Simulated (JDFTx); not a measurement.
Write the native input for JDFTx 1.7.0 (patched build) that does the following.

```
Task                                    : single point
Functional                              : PBE
Potentials or basis                     : PseudoDojo-SR-PBE-0.5-standard
Cutoff                                  : 1143 eV
Density cutoff                          : 4572 eV
k mesh                                  : 9 × 9 × 5
Occupations                             : fermi-dirac, width 0.05 eV
Spin                                    : no spin polarisation
Density cutoff over wavefunction cutoff : 4
Max SCF steps                           : 100
SCF threshold on the energy             : 1e-08 Ha
Solver of the electrons                 : scf
Further solve for the empty bands       : yes
```

Crystal: TiS2.

```
Ti S
1.0
     3.41200    0.00000    0.00000
    -1.70600    2.95488    0.00000
     0.00000    0.00000    5.69500
Ti S
1 2
Direct
  0.00000 0.00000 0.00000
  0.66667 0.33333 0.75000
  0.33333 0.66667 0.25000
```

These files were run (other wordings do the same):

TiS2.in

```
lattice \
    6.4477455372    -3.2238727686     0.0000000000 \
    0.0000000000     5.5839114323     0.0000000000 \
    0.0000000000     0.0000000000    10.7619902797
coords-type Lattice
ion Ti     0.0000000000     0.0000000000     0.0000000000 1
ion S      0.6666666667     0.3333333333     0.7500000000 1
ion S      0.3333333333     0.6666666667     0.2500000000 1

ion-species pseudo/Ti.upf
ion-species pseudo/S.upf
elec-cutoff 42
elec-ex-corr gga-PBE
kpoint-folding 9 9 5
elec-smearing Fermi 0.0018374661
elec-n-bands 18
electronic-SCF nIterations 100 energyDiffThreshold 1e-08
electronic-minimize nIterations 30 energyDiffThreshold 1e-7
converge-empty-states yes
forces-output-coords Cartesian

dump-name run.$VAR
dump End Ecomponents EigStats BandEigs Kpoints Forces Stress
```

Potentials or basis: PseudoDojo-SR-PBE-0.5-standard.

Launch:

```bash
$ jdftx -c 1 -i TiS2.in -o TiS2.out
```

It gave:

```json
{
 "Pressure": "0.4 GPa",
 "Largest force": "0.135 eV/Å",
 "Band gap on the k mesh": "none (metal or under the smearing width)",
 "Loewdin charges": "Ti +0.80; S -0.33 e"
}
```

Caveat: forces may be off by hundredths of an eV/Å.

Run time: 4.4 min on 1 thread of Arm Neoverse V2 (shared host), peak memory 0.32 GiB.
